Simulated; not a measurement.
# Ba2ZnN2 (I4/mmm): reference runs

Aim: a first look at Ba2ZnN2 with PBE, on the cell as given and on a disturbed one.

Program: an electronic-structure code. These are calculated values, not measurements. Logs are shortened: lines on timing, memory, paths and dates and some standing lists are left out, and cuts for length are marked.

### 1 The structure

The structure is tetragonal, space group I4/mmm (No. 139). Conventional cell: a = 4.152 Å, b = 4.152 Å, c = 13.055 Å, α = 90.00°, β = 90.00°, γ = 90.00°. Around Ba (site symmetry 4mm) lie 5 N at 2.65 to 2.94 Å. Around Zn (site symmetry 4/mmm) lie 2 N at 1.84 Å. N (site symmetry 4mm) has 1 Zn at 1.84 Å as nearest neighbours.

### 2 Single point, PBE

input.yaml reads:

```yaml
crystal:
  lattice:
    - [-2.076, 2.076, 6.5275]
    - [2.076, -2.076, 6.5275]
    - [2.076, 2.076, -6.5275]
  atoms:
    - { symbol: Ba, position: [0.6557, 0.6557, 0.0] }
    - { symbol: Ba, position: [0.3443, 0.3443, 0.0] }
    - { symbol: Zn, position: [0.0, 0.0, 0.0] }
    - { symbol: "N", position: [0.8589, 0.8589, 0.0] }
    - { symbol: "N", position: [0.1411, 0.1411, 0.0] }
hamiltonian:
  xc: pbe
  pseudopotentials: { kind: paw }
kpoints:
  mp_grid: { grid: [9, 9, 9] }
scf:
  occupations: { method: fermi_dirac, width: 0.05 }
output:
  forces: true
  stress: true
  eigenvalues: true
  write_density: true
  write_potential: true
  elf: true
  volumetric_format: npy
```

Potentials or basis: built-in PAW.

Run with:

```
> dft run input.yaml --threads 2 --pin off --max-ram 5120MiB --backend cpu --events-out ev --progress --plain --runs-dir out
```

Log:

```text
Warning: RAYON_NUM_THREADS=2 ignored (pool sized by the plan → 2); use --threads N
basis.fft_grid_basis auto: the FFT boxes are laid along the combinations [[1, -1, 0], [0, 1, 0], [1, 0, 1]] of the cell's own vectors, 5.872, 7.157 and 4.152 Å long. The dense box has 40×48×30 points. Along the cell's own vectors, as sized, it would have 48×48×48, 1.92 times as many. Of the 16 symmetry operations that the crystal satisfies within crystal.symmetry.tolerance (time reversal apart; of a slab, those that keep its plane) the dense box along the cell's own vectors carries 16, and the one as laid loses 14 of those. basis.fft_grid_basis: typed keeps the cell's own vectors: state it where this run's energies or levels are differenced outside the engine with another run's, or held beside a run that keeps those vectors. Those combinations have planes normal to reciprocal vector 3, as the cell's own vectors have. Each planar average written beside output.write_density, output.write_potential has a row for each plane of the box: 30. The volumetric files lie along those combinations, not along the cell's own vectors: a cube or XSF file states them, and fields.json those of NumPy files.
Engine: dft, aarch64-unknown-linux-gnu
Pseudopotentials: kind: paw
Pseudopotential: Ba, paw, valence charge 10, recommended cutoff 420 eV (normal), Ba.paw
Pseudopotential: Zn, paw, valence charge 12, recommended cutoff 420 eV (normal), Zn.paw
Pseudopotential: N, paw, valence charge 5, recommended cutoff 420 eV (normal), N.paw
Functional definition: PBE
  parameter kappa = 0.804
  parameter beta = 0.06672455060314922
  exchange = pbe_x(kappa = kappa, mu = beta*pi^2/3)
  correlation = pbe_c(beta = beta)
Crystal: 5 atoms, lattice volume = 112.528 Å³
Basis set: ecut = 420 eV, 2177 PW (Γ), FFT grids on a1−a2, a2, a1+a3, exchange–correlation on 80×96×60 points (8 copies of the dense FFT grid, shifted against one another)
Bands: 26, of which v1, the nominal top of the filled ones, is band 21 counted from 1 (20 counted from 0)
Symmetry: 16 space group operations
Space group: I4/mmm (ITA 139), of the structure as read, at distance tolerance 4.8e-5 Å
k-points: 75 of 729
Non-local potential: Ba, projectors of the file, l = 0: 3, l = 1: 2, l = 2: 2, l = 3: 2
Non-local potential: Zn, projectors of the file, l = 0: 2, l = 1: 2, l = 2: 3, l = 3: 1
Non-local potential: N, projectors of the file, l = 0: 2, l = 1: 2, l = 2: 1
PAW form: soft (Blöchl's): semilocal exchange-correlation on the pseudo side does not see the compensation charge
PAW one-centre angular grid: Ba, 194 points (default); XC on 64 Gauss nodes
PAW one-centre angular grid: Zn, 590 points (default); XC on 64 Gauss nodes
PAW one-centre angular grid: N, 110 points (default); XC on 64 Gauss nodes
Initial density: superposition of atomic densities (neutral atoms: chi_scale 0, normalization atom), corrected by the library's trained network
Initial wavefunctions: pseudopotential atomic-orbital guess
Functional: x = pbe(κ = 0.804, μ = 0.2195149727645171), c = pbe(β = 0.06672455060314922)
SCF iter   1: F=—  HF=-15988.379862 eV  |F-HF|=—  |Δ(HF+E_count)|=         —  Δρ=8.66e-4  dr2=5.51e-4  ethr=1.77e-3  ⟨swp⟩=7.5  Hψ=10857  notcnv=0
preconditioner: auto → Resta (q_TF=auto, 2.315 Å⁻¹)  ε∞=5.3  [insulator: Δε(μ)=0.563 eV  Ē_g=10.418 eV  σ=0.050 eV  W_gap=0.99  n_scr=24 (ndim 8)  ℏωp=21.6 eV  f_vac=0.000  D(μ)=0.01/eV (n_scr^D=0)  ε∞_Penn≈5.3]
SCF iter   2: F=—  HF=-15988.380546 eV  |F-HF|=—  |Δ(HF+E_count)|=   6.85e-4  Δρ=4.82e-4  dr2=3.10e-4  ethr=1.31e-6  ⟨swp⟩=2.1  Hψ=4058  notcnv=0
SCF iter   3: F=—  HF=-15988.380801 eV  |F-HF|=—  |Δ(HF+E_count)|=   2.55e-4  Δρ=2.63e-4  dr2=6.17e-5  ethr=7.37e-7  ⟨swp⟩=2.0  Hψ=3238  notcnv=0
SCF iter   4: F=—  HF=-15988.380672 eV  |F-HF|=—  |Δ(HF+E_count)|=   1.29e-4  Δρ=7.88e-5  dr2=5.23e-6  ethr=1.47e-7  ⟨swp⟩=2.0  Hψ=2766  notcnv=0
SCF iter   5: F=—  HF=-15988.380674 eV  |F-HF|=—  |Δ(HF+E_count)|=   1.33e-6  Δρ=4.43e-5  dr2=2.00e-6  ethr=1.24e-8  ⟨swp⟩=2.0  Hψ=2977  notcnv=0
SCF iter   6: F=—  HF=-15988.380674 eV  |F-HF|=—  |Δ(HF+E_count)|=   2.71e-7  Δρ=1.40e-5  dr2=2.91e-7  ethr=4.76e-9  ⟨swp⟩=2.1  Hψ=2757  notcnv=0
SCF iter   7: F=-15988.380674 eV  HF=-15988.380674 eV  |F-HF|=6.39e-9  |Δ(HF+E_count)|=   2.14e-7  Δρ=5.57e-6  dr2=5.30e-8  ethr=2.38e-10  ⟨swp⟩=9.9  Hψ=14997  notcnv=0
SCF 1 converged in 7 iterations: F = -15988.380674 eV  dr2 = 5.30e-8
SCF converged after 7 iterations
Free energy (F): -15988.380674 eV
Harris-Foulkes:  -15988.380674 eV  (|F-HF|=6.39e-9)
Internal energy: -15988.380571 eV  (E = F + TS)
E sigma→0 (E₀):  -15988.380623 eV
Entropy (-TS):   -0.000103 eV (-0.021 meV/atom)
Fermi energy:    8.845087 eV
--- Per-component energies (eV) ---
  E_band       = -30.327216
  E_kinetic    = 724.948111
  E_local      = -2971.796654  (includes V_loc(G=0)·N_el)
  E_nonlocal   = 813.165989
  E_hartree    = 1187.643368
  E_xc         = -595.876589
  E_vxc        = -478.867561  (∫ρ·V_xc dr)
  E_paw        = -12525.785017  (= ΣΔE_a)
  E_vpaw       = -493.074024  (= ΣTr[D̂ρ^β])
  E_aug_tail   = -0.000161  (compensation charges beyond the density's cutoff)
  E_ewald      = -2620.679619
  E_smearing   = -0.000103  (= −TS)
  E_closure    = -0.000000  (closes the sum)
  Σ components = -15988.380674   (vs F -15988.380674, Δ=0.00e0)
--- Forces (eV/Å), atoms counted from 1 ---
  atom   1  Ba    -0.00000000    -0.00000000     0.04536655
  atom   2  Ba     0.00000000    -0.00000000    -0.04536655
  atom   3  Zn    -0.00000000     0.00000000     0.00000000
  atom   4  N      0.00000000    -0.00000000     0.05417747
  atom   5  N     -0.00000000     0.00000000    -0.05417747
  max |Σ_I F_I| component: 6.94e-18 eV/Å
--- Stress (GPa, compression-positive) ---
        0.993336      -0.000000       0.000000
       -0.000000       0.993336       0.000000
        0.000000      -0.000000      -0.355336
  P = ⅓ Tr σ = 0.5438 GPa (5.438 kbar)
--- Band table (eV; the first three rows and the last of 75) ---
  k-point 0: bands = ["-18.4440", "-18.2313", "-4.7238", "-4.4139", "-3.9396", "-3.5717", "-3.5717", "-3.1880", "-3.1880", "-2.4874", "1.8143", "1.8225", "1.8249", "1.8249", "1.8682", "5.5806", "6.6702", "7.6048", "7.6048", "8.5531", "8.5531", "9.4302", "9.8748", "11.1402", "12.2669", "12.8814"]
  k-point 1: bands = ["-18.4238", "-18.2326", "-4.8634", "-4.6371", "-3.9967", "-3.6434", "-3.3469", "-3.2344", "-2.9690", "-2.4186", "1.8072", "1.8238", "1.8338", "1.8489", "1.8745", "5.5432", "6.6852", "7.0389", "7.4859", "8.0444", "8.4275", "9.5822", "10.4271", "11.4527", "12.5700", "12.6912"]
  k-point 2: bands = ["-18.3727", "-18.2367", "-5.0910", "-4.8286", "-3.9211", "-3.8183", "-3.3501", "-3.2138", "-2.8724", "-2.2829", "1.7752", "1.8217", "1.8457", "1.8619", "1.9503", "5.4820", "6.5700", "6.7464", "7.2914", "7.4424", "8.3552", "9.7132", "11.4161", "11.4406", "12.2561", "12.3972"]
  k-point 74: bands = ["-18.4085", "-18.2588", "-5.0204", "-4.5223", "-3.5794", "-3.5645", "-3.4191", "-3.1534", "-2.9907", "-2.7954", "1.8092", "1.8114", "1.8278", "1.8667", "1.9494", "4.4628", "7.1653", "7.6631", "7.7955", "8.1133", "8.2055", "9.9401", "10.9880", "11.3056", "11.4670", "12.0402"]
```

It took 8.6 s on 2 threads of Arm Neoverse V2, shared host; peak memory 0.5 GiB.

Results:

```yaml
Free_energy: -15988.3807 eV
Pressure: 0.5 GPa
Largest_force: 0.054 eV/Å
Band_gap_on_the_k_mesh: 0.57 eV, indirect (least direct gap 0.61 eV)
```

Forces in eV/Å, atoms in the order of the input:
```
Ba   0.000  0.000  0.045
Ba   0.000  0.000 -0.045
Zn   0.000  0.000  0.000
N    0.000  0.000  0.054
N    0.000  0.000 -0.054
```

Stress tensor (GPa, compression positive):
```
 0.99  0.00  0.00
 0.00  0.99  0.00
 0.00  0.00 -0.36
```

Caveat: odd divisions of the mesh miss points on the zone boundary, where band edges often lie, so the gap on the mesh can be too wide; spin-orbit coupling is left out, which moves the levels of the heavy elements.

### 3 Single point, PBE (atoms moved at random, drawn with an rms of 0.05 Å)

input.yaml reads:

```yaml
crystal:
  lattice:
    - [-2.076, 2.076, 6.5275]
    - [2.076, -2.076, 6.5275]
    - [2.076, 2.076, -6.5275]
  atoms:
    - { symbol: Ba, position: [0.668432, 0.670477, 0.019149] }
    - { symbol: Ba, position: [0.347749, 0.341695, 0.001328] }
    - { symbol: Zn, position: [-0.000605, -0.003115, -0.0075] }
    - { symbol: "N", position: [0.857886, 0.864517, 0.004094] }
    - { symbol: "N", position: [0.146243, 0.154868, 0.022184] }
hamiltonian:
  xc: pbe
  pseudopotentials: { kind: paw }
kpoints:
  mp_grid: { grid: [9, 9, 9] }
scf:
  occupations: { method: fermi_dirac, width: 0.05 }
output:
  forces: true
  stress: true
  eigenvalues: true
```

Potentials or basis: built-in PAW.

Run with:

```
> dft run input.yaml --threads 2 --pin off --max-ram 5120MiB --backend cpu --events-out ev --progress --plain --runs-dir out
```

Log:

```text
Warning: RAYON_NUM_THREADS=2 ignored (pool sized by the plan → 2); use --threads N
basis.fft_grid_basis auto: the FFT boxes are laid along the combinations [[1, 0, 1], [0, 1, 1], [0, 0, 1]] of the cell's own vectors, 4.152, 4.152 and 7.157 Å long. The dense box has 30×30×48 points. Along the cell's own vectors, as sized, it would have 48×48×48, 2.56 times as many. basis.fft_grid_basis: typed keeps the cell's own vectors: state it where this run's energies or levels are differenced outside the engine with another run's, or held beside a run that keeps those vectors.
[... 10 set-up lines as earlier in the session ...]
Crystal: 5 atoms, lattice volume = 112.528 Å³
Basis set: ecut = 420 eV, 2177 PW (Γ), FFT grids on a1+a3, a2+a3, a3, exchange–correlation on 60×60×96 points (8 copies of the dense FFT grid, shifted against one another)
Bands: 26, of which v1, the nominal top of the filled ones, is band 21 counted from 1 (20 counted from 0)
Symmetry: 1 space group operations
Space group: P1 (ITA 1), of the structure as read, at distance tolerance 4.8e-5 Å
k-points: 365 of 729 (time reversal used)
[... 10 set-up lines as earlier in the session ...]
SCF iter   1: F=—  HF=-15988.347609 eV  |F-HF|=—  |Δ(HF+E_count)|=         —  Δρ=1.04e-3  dr2=1.08e-3  ethr=1.77e-3  ⟨swp⟩=7.5  Hψ=53224  notcnv=0
preconditioner: auto → Resta (q_TF=auto, 2.315 Å⁻¹)  ε∞=5.3  [insulator: Δε(μ)=0.648 eV  Ē_g=10.430 eV  σ=0.050 eV  W_gap=1.00  n_scr=24 (ndim 8)  ℏωp=21.6 eV  f_vac=0.000  D(μ)=0.00/eV (n_scr^D=0)  ε∞_Penn≈5.3]
SCF iter   2: F=—  HF=-15988.348268 eV  |F-HF|=—  |Δ(HF+E_count)|=   6.59e-4  Δρ=5.09e-4  dr2=3.78e-4  ethr=2.57e-6  ⟨swp⟩=2.0  Hψ=19127  notcnv=0
SCF iter   3: F=—  HF=-15988.348516 eV  |F-HF|=—  |Δ(HF+E_count)|=   2.47e-4  Δρ=2.63e-4  dr2=6.08e-5  ethr=9.00e-7  ⟨swp⟩=2.8  Hψ=16270  notcnv=0
SCF iter   4: F=—  HF=-15988.348442 eV  |F-HF|=—  |Δ(HF+E_count)|=   7.36e-5  Δρ=8.42e-5  dr2=7.41e-6  ethr=1.45e-7  ⟨swp⟩=2.0  Hψ=13481  notcnv=0
SCF iter   5: F=—  HF=-15988.348443 eV  |F-HF|=—  |Δ(HF+E_count)|=   7.00e-7  Δρ=3.63e-5  dr2=2.04e-6  ethr=1.76e-8  ⟨swp⟩=2.0  Hψ=13478  notcnv=0
SCF iter   6: F=—  HF=-15988.348443 eV  |F-HF|=—  |Δ(HF+E_count)|=   9.87e-8  Δρ=1.27e-5  dr2=3.88e-7  ethr=4.87e-9  ⟨swp⟩=2.0  Hψ=13372  notcnv=0
SCF iter   7: F=-15988.348443 eV  HF=-15988.348443 eV  |F-HF|=1.16e-8  |Δ(HF+E_count)|=   1.36e-7  Δρ=5.11e-6  dr2=5.94e-8  ethr=2.38e-10  ⟨swp⟩=6.1  Hψ=44625  notcnv=0
SCF 1 converged in 7 iterations: F = -15988.348443 eV  dr2 = 5.94e-8
SCF converged after 7 iterations
Free energy (F): -15988.348443 eV
Harris-Foulkes:  -15988.348443 eV  (|F-HF|=1.16e-8)
Internal energy: -15988.348395 eV  (E = F + TS)
E sigma→0 (E₀):  -15988.348419 eV
Entropy (-TS):   -0.000048 eV (-0.010 meV/atom)
Fermi energy:    8.902726 eV
--- Per-component energies (eV) ---
  E_band       = -30.423286
  E_kinetic    = 725.495413
  E_local      = -2979.049369  (includes V_loc(G=0)·N_el)
  E_nonlocal   = 813.155916
  E_hartree    = 1190.992895
  E_xc         = -596.068332
  E_vxc        = -479.125153  (∫ρ·V_xc dr)
  E_paw        = -12525.716042  (= ΣΔE_a)
  E_vpaw       = -492.894107  (= ΣTr[D̂ρ^β])
  E_aug_tail   = -0.000170  (compensation charges beyond the density's cutoff)
  E_ewald      = -2617.158704
  E_smearing   = -0.000048  (= −TS)
  E_closure    = 0.000000  (closes the sum)
  Σ components = -15988.348443   (vs F -15988.348443, Δ=0.00e0)
--- Forces (eV/Å), atoms counted from 1 ---
  atom   1  Ba    -0.11050706    -0.05961267    -0.20541614
  atom   2  Ba     0.06141109     0.00338861     0.13563144
  atom   3  Zn     0.22539236     0.10575668    -0.90164597
  atom   4  N     -0.10023895    -0.02606630     0.28289888
  atom   5  N     -0.07605015    -0.02347086     0.68865421
  max |Σ_I F_I| component: 1.22e-4 eV/Å
--- Stress (GPa, compression-positive) ---
        0.959272      -0.011713       0.246245
       -0.011713       0.992007       0.087833
        0.246245       0.087832       1.081823
  P = ⅓ Tr σ = 1.0110 GPa (10.110 kbar)
--- Band table (eV; the first three rows and the last of 365) ---
  k-point 0: bands = ["-18.4653", "-18.2303", "-4.7388", "-4.4888", "-3.9606", "-3.6127", "-3.6109", "-3.1790", "-3.1786", "-2.4328", "1.8274", "1.8347", "1.8352", "1.8553", "1.9009", "5.6123", "6.6429", "7.5633", "7.5639", "8.5608", "8.5705", "9.5043", "9.7872", "11.1980", "12.2098", "12.9036"]
  k-point 1: bands = ["-18.4443", "-18.2326", "-4.8860", "-4.7007", "-3.9975", "-3.6853", "-3.3743", "-3.2246", "-2.9848", "-2.3809", "1.8179", "1.8336", "1.8662", "1.8670", "1.9025", "5.5808", "6.6633", "7.0120", "7.4464", "8.0547", "8.4434", "9.6550", "10.3362", "11.5209", "12.4999", "12.6399"]
  k-point 2: bands = ["-18.3914", "-18.2386", "-5.1215", "-4.8807", "-3.9077", "-3.8616", "-3.3376", "-3.2124", "-2.9179", "-2.2731", "1.7868", "1.8312", "1.8759", "1.8937", "1.9655", "5.5282", "6.5667", "6.7345", "7.2485", "7.4452", "8.3747", "9.7662", "11.3362", "11.5365", "12.2349", "12.3713"]
  k-point 364: bands = ["-18.3547", "-18.2489", "-5.1971", "-4.9814", "-3.9050", "-3.7194", "-3.3796", "-3.2704", "-2.9466", "-2.3548", "1.7827", "1.8246", "1.8811", "1.9081", "2.0092", "5.3562", "6.5129", "6.8628", "7.1740", "7.3813", "8.2432", "10.0940", "10.6365", "11.8660", "12.1349", "13.1534"]
```

It took 46 s on 2 threads of Arm Neoverse V2, shared host; peak memory 1 GiB.

What came out:

```
Free energy            : -15988.3484 eV
Pressure               : 1.0 GPa
Largest force          : 0.935 eV/Å
Band gap on the k mesh : 0.65 eV, indirect (least direct gap 0.69 eV)
```

Forces on the atoms (eV/Å):
```
Ba  -0.111 -0.060 -0.205
Ba   0.061  0.003  0.136
Zn   0.225  0.106 -0.902
N   -0.100 -0.026  0.283
N   -0.076 -0.023  0.689
```

Stress tensor (GPa, compression positive):
```
 0.96 -0.01  0.25
-0.01  0.99  0.09
 0.25  0.09  1.08
```

Levels at points of the mesh, in eV from the valence-band top:
| k point | band 19 | band 20 | band 21 | band 22 | band 23 | band 24 |
| --- | --- | --- | --- | --- | --- | --- |
| (0.00, 0.00, 0.00) | -1.01 | -0.01 | 0.00 | 0.93 | 1.22 | 2.63 |

Caveat: odd divisions of the mesh miss points on the zone boundary, where band edges often lie, so the gap on the mesh can be too wide; spin-orbit coupling is left out, which moves the levels of the heavy elements. A k mesh can miss the band edges.
